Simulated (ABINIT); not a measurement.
# TiSeS (P3m1) in ABINIT: reference runs, part 2 of 2

ABINIT 10.8.3 (patched build). The steps go on from the part before.

**3. Single point, PBEsol**

File run.abi:

```
# Pseudopotentials
pp_dirpath "./"
pseudos "Se.upf, Ti.upf, S.upf"

# Structure
acell 6.5918711321 6.5918711319 11.682086119
rprim
     1.0000000000     0.0000000000     0.0000000000
    -0.5000000000     0.8660254038     0.0000000000
     0.0000000000     0.0000000000     1.0000000000
ntypat 3
znucl 34 22 16
natom 3
typat 1 2 3
xred
     0.6666666667     0.3333333333     0.2432106800
     0.3333333333     0.6666666667     0.9859768000
     0.0000000000     0.0000000000     0.7708135100

# Plane-wave basis
ecut 43.0

# k points
kptopt 1
ngkpt 9 9 5
nshiftk 1
shiftk 0.0 0.0 0.0

# Exchange and correlation
ixc -116133

# Bands and occupations
nband 21
occopt 3
tsmear 0.05 eV

# SCF cycle
nstep 100
tolvrs 1.0e-10

# Output
iomode 3
prtwf 0
prtden 0
prteig 0
prtebands 0
enunit 1
```

Potentials or basis: PseudoDojo NC SR PBEsol v0.4.1 standard.

Launch:

```sh
> abinit run.abi > log 2>&1
```

run.abo:

```text
.Version 10.8.3 of ABINIT
 Symmetries : space group P3 m 1 (#156); Bravais hP (primitive hexag.)
================================================================================
 Values of the parameters that define the memory need of the present run
     intxc =       0    ionmov =       0      iscf =       7    lmnmax =       6
     lnmax =       6     mgfft =      72  mpssoang =       3    mqgrid =    3449
     natom =       3  nloc_mem =       1    nspden =       1   nspinor =       1
    nsppol =       1      nsym =       6    n1xccc =    2501    ntypat =       3
    occopt =       3   xclevel =       2
       mpw =        5946          nfft =      115200          nkpt =          50
================================================================================
================================================================================

--------------------------------------------------------------------------------
------------- Echo of variables that govern the present computation ------------
--------------------------------------------------------------------------------
 -outvars: echo values of preprocessed input variables --------
            acell      6.5918711321E+00  6.5918711319E+00  1.1682086119E+01 Bohr
              amu      7.89600000E+01  4.78800000E+01  3.20660000E+01
             ecut      4.30000000E+01 Hartree
           enunit           1
              ixc     -116133
         kptrlatt        9    0    0      0    9    0      0    0    5
          kptrlen      5.84104306E+01
            natom           3
            nband          21
            ngfft          40      40      72
             nkpt          50
            nstep         100
             nsym           6
           ntypat           3
           occopt           3
           prtden           0
        prtebands           0
           prteig           0
            prtwf           0
            rprim      1.0000000000E+00  0.0000000000E+00  0.0000000000E+00
                      -5.0000000000E-01  8.6602540380E-01  0.0000000000E+00
                       0.0000000000E+00  0.0000000000E+00  1.0000000000E+00
          spgroup         156
           tolvrs      1.00000000E-10
           tsmear      1.83746611E-03 Hartree
            typat      1  2  3
           xangst      1.7441339892E+00  1.0069762279E+00  1.5035025816E+00
                       2.0969169809E-10  2.0139524559E+00  6.0952038134E+00
                       1.7441302605E-10 -1.0069785473E-10  4.7650872166E+00
            xcart      3.2959355664E+00  1.9029092861E+00  2.8412081088E+00
                       3.9625988026E-10  3.8058185723E+00  1.1518265889E+01
                       3.2959285203E-10 -1.9029136690E-10  9.0047098055E+00
             xred      6.6666666670E-01  3.3333333330E-01  2.4321068000E-01
                       3.3333333337E-01  6.6666666663E-01  9.8597680000E-01
                       3.3333188062E-11 -3.3333410106E-11  7.7081351000E-01
            znucl       34.00000   22.00000   16.00000

================================================================================

 chkinp: Checking input parameters for consistency.

================================================================================
== DATASET  1 ==================================================================

--- !DatasetInfo
iteration_state: {dtset: 1, }
dimensions: {natom: 3, nkpt: 50, mband: 21, nsppol: 1, nspinor: 1, nspden: 1, mpw: 5946, }
cutoff_energies: {ecut:  43.0, pawecutdg:  -1.0, }
electrons: {nelect:   3.40000000E+01, charge:   0.00000000E+00, occopt:   3.00000000E+00, tsmear:   1.83746611E-03, }
meta: {optdriver: 0, ionmov: 0, optcell: 0, iscf: 7, paral_kgb: 0, }
...

 Real(R)+Recip(G) space primitive vectors, cartesian coordinates (Bohr,Bohr^-1):
 R(1)=  6.5918711  0.0000000  0.0000000  G(1)=  0.1517020  0.0875852  0.0000000
 R(2)= -3.2959356  5.7087279  0.0000000  G(2)=  0.0000000  0.1751704  0.0000000
 R(3)=  0.0000000  0.0000000 11.6820861  G(3)=  0.0000000  0.0000000  0.0856011
[... 75 lines left out ...]
xred      :
- [  6.6667E-01,   3.3333E-01,   2.4321E-01, Se]
- [  3.3333E-01,   6.6667E-01,   9.8598E-01, Ti]
- [  3.3333E-11,  -3.3333E-11,   7.7081E-01,  S]
cartesian_forces: # hartree/bohr
- [ -7.99939318E-29,   2.68263264E-28,   5.81532318E-04, ]
- [ -8.50999274E-29,   2.65315316E-28,  -2.94436504E-03, ]
- [  1.65093859E-28,  -5.33578581E-28,   2.36283272E-03, ]
force_length_stats: {min:   5.81532318E-04, max:   2.94436504E-03, mean:   1.96291003E-03, }
...

 Integrated electronic density in atomic spheres:
 ------------------------------------------------
 Atom  Sphere_radius  Integrated_density
    1        2.00000         13.24476869
    2        2.00000          9.43482552
    3        2.00000          3.90678598
================================================================================

 ----iterations are completed or convergence reached----

 Mean square residual over all n,k,spin=   47.632E-07; max=  10.257E-04
 reduced coordinates (array xred) for    3 atoms
       0.666666666700      0.333333333300      0.243210680000
       0.333333333367      0.666666666633      0.985976800000
       0.000000000033     -0.000000000033      0.770813510000
 rms dE/dt=  1.4874E-02; max dE/dt=  3.4394E-02; dE/dt below (all hartree)
    1       0.000000000000      0.000000000000     -0.006795737697
    2       0.000000000000      0.000000000000      0.034394098873
    3      -0.000000000000      0.000000000000     -0.027605042417

 cartesian coordinates (angstrom) at end:
    1      1.74413398916715     1.00697622792439     1.50350258160065
    2      0.00000000020969     2.01395245594948     6.09520381341128
    3      0.00000000017441    -0.00000000010070     4.76508721663728

 cartesian forces (hartree/bohr) at end:
    1     -0.00000000000000     0.00000000000000     0.00058153231774
    2     -0.00000000000000     0.00000000000000    -0.00294436503919
    3      0.00000000000000    -0.00000000000000     0.00236283272145
 frms,max,avg= 1.2732480E-03 2.9443650E-03   0.000E+00  0.000E+00  1.906E-07 h/b

 cartesian forces (eV/Angstrom) at end:
    1     -0.00000000000000     0.00000000000000     0.02990359410271
    2     -0.00000000000000     0.00000000000000    -0.15140533782267
    3      0.00000000000000    -0.00000000000000     0.12150174371996
 frms,max,avg= 6.5473044E-02 1.5140534E-01   0.000E+00  0.000E+00  9.803E-06 e/A
 length scales=  6.591871132100  6.591871131900 11.682086119000 bohr
              =  3.488267977950  3.488267977844  6.181893745787 angstroms
 Fermi (or HOMO) energy (eV) =   4.82698   Average Vxc (eV)= -10.17597
 Eigenvalues (   eV  ) for nkpt=  50  k points:
 kpt#   1, nband= 21, wtk=  0.00247, kpt=  0.0000  0.0000  0.0000 (reduced coord)
 -52.60759  -42.44693  -42.44693  -42.40837  -42.40837  -42.38986  -28.94617  -28.92386
 -28.92386   -8.97127   -7.60320   -0.31596    2.05162    2.05162    4.35831    5.14174
   5.14174    5.22177    5.22177    5.70978    8.33310
 prteigrs : prtvol=0 or 1, do not print more k-points.

--- !EnergyTerms
iteration_state     : {dtset: 1, }
comment             : Components of total free energy in Hartree
kinetic             :  1.05394672841427E+02
hartree             :  6.51294134939802E+01
xc                  : -3.57401611185011E+01
Ewald energy        : -9.82947367751378E+01
psp_core            :  4.07326505023186E+00
local_psp           : -1.81709761922714E+02
non_local_psp       : -5.04164712529500E+01
internal            : -1.91563779683664E+02
'-kT*entropy'       : -1.79026047369282E-04
total_energy        : -1.91563958709712E+02
total_energy_eV     : -5.21272087125912E+03
band_energy         : -2.60949698330879E+01
...

 Cartesian components of stress tensor (hartree/bohr^3)
  sigma(1 1)=  1.21068683E-04  sigma(3 2)=  0.00000000E+00
  sigma(2 2)=  1.21068683E-04  sigma(3 1)=  0.00000000E+00
  sigma(3 3)=  4.00842692E-05  sigma(2 1)= -1.64427463E-13

-Cartesian components of stress tensor (GPa)         [Pressure= -2.7677E+00 GPa]
- sigma(1 1)=  3.56196362E+00  sigma(3 2)=  0.00000000E+00
- sigma(2 2)=  3.56196363E+00  sigma(3 1)=  0.00000000E+00
- sigma(3 3)=  1.17931992E+00  sigma(2 1)= -4.83762299E-09

== END DATASET(S) ==============================================================
================================================================================

 -outvars: echo values of variables after computation  --------
            acell      6.5918711321E+00  6.5918711319E+00  1.1682086119E+01 Bohr
           etotal     -1.9156395871E+02
            fcart     -7.9993931763E-29  2.6826326435E-28  5.8153231774E-04
                      -8.5099927408E-29  2.6531531639E-28 -2.9443650392E-03
                       1.6509385917E-28 -5.3357858074E-28  2.3628327214E-03
            rprim      1.0000000000E+00  0.0000000000E+00  0.0000000000E+00
                      -5.0000000000E-01  8.6602540380E-01  0.0000000000E+00
                       0.0000000000E+00  0.0000000000E+00  1.0000000000E+00
           strten      1.2106868262E-04  1.2106868285E-04  4.0084269228E-05
                       0.0000000000E+00  0.0000000000E+00 -1.6442746347E-13
           xangst      1.7441339892E+00  1.0069762279E+00  1.5035025816E+00
                       2.0969169809E-10  2.0139524559E+00  6.0952038134E+00
                       1.7441302605E-10 -1.0069785473E-10  4.7650872166E+00
             xred      6.6666666670E-01  3.3333333330E-01  2.4321068000E-01
                       3.3333333337E-01  6.6666666663E-01  9.8597680000E-01
                       3.3333188062E-11 -3.3333410106E-11  7.7081351000E-01
 Calculation completed.
```

It took 5.2 min on 1 thread of Arm Neoverse V2, shared host; peak memory 0.18 GiB.

Results:

```yaml
Free_energy: -5212.7209 eV
Pressure: -2.8 GPa
Largest_force: 0.151 eV/Å
Band_gap_on_the_k_mesh: none (metal or under the smearing width)
Valence_electrons_inside_the_program's_atomic_spheres: Se 13.24; Ti 9.43; S 3.91
```

Forces in eV/Å, atoms in the order of the input:
```
Se   0.000  0.000  0.030
Ti   0.000  0.000 -0.151
S    0.000  0.000  0.122
```

Levels at points of the mesh, in eV from the Fermi level:
```csv
k point,band 14,band 15,band 16,band 17,band 18,band 19,band 20,band 21
"(0.00, 0.00, 0.00)",-2.78,-0.47,0.31,0.31,0.39,0.39,0.88,3.51
```

Caveat: this functional lacks dispersion, which binds the layers, so the pressure and a relaxed spacing across them are unreliable.
